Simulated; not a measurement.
A run of the program is set up as follows.

The input input.yaml:

```yaml
crystal:
  lattice:
    - [4.0052799007, 0.0, 0.0]
    - [-2.0026399504, 3.4686741433, 0.0]
    - [0.0, 0.0, 5.015049]
  atoms:
    - { symbol: Ge, position: [0.6666666667, 0.3333333333, 0.75] }
    - { symbol: Ge, position: [0.3333333333, 0.6666666667, 0.25] }
    - { symbol: Co, position: [0.3333333333, 0.6666666667, 0.75], spin: 0.5 }
    - { symbol: Co, position: [0.0, 0.0, 0.0], spin: 0.5 }
    - { symbol: Co, position: [0.0, 0.0, 0.5], spin: 0.5 }
    - { symbol: Co, position: [0.6666666667, 0.3333333333, 0.25], spin: 0.5 }
hamiltonian:
  xc: pbesol
  pseudopotentials: { kind: paw }
magnetization:
  spin_polarized: true
  initial_magnetization: 2.0
  spin_locking: { lock_magnetization: hard }
kpoints:
  mp_grid: { grid: [7, 7, 5] }
scf:
  occupations: { method: fermi_dirac, width: 0.05 }
  lower_state_search: "off"
output:
  forces: true
  stress: true
  eigenvalues: true
  write_density: true
  write_potential: true
  elf: true
  volumetric_format: npy
```

Potentials or basis: built-in PAW.

Run with:

```sh
$ dft run input.yaml --threads 2 --pin off --max-ram 5632MiB --backend cpu --events-out ev --progress --plain --runs-dir out
```

Question: What does it give for the pressure?

Answer: -8.2 GPa.

Stress tensor (GPa, compression positive):
```
-8.36  0.00  0.00
 0.00 -8.36  0.00
 0.00  0.00 -7.76
```

Caveat: the total moment is fixed, so each spin has its own Fermi level; the PAW data sets come from PBE, with cores solved anew for the run's functional, which leaves a small shift of forces and pressure; the thresholds are loose for stress.

Time and hardware: the PBEsol single point behind this (6 atoms in its input) took 12 s (wall time) on 2 threads of Arm Neoverse V2, with a peak memory of 0.46 GiB. The host was shared, and the program was a development build.
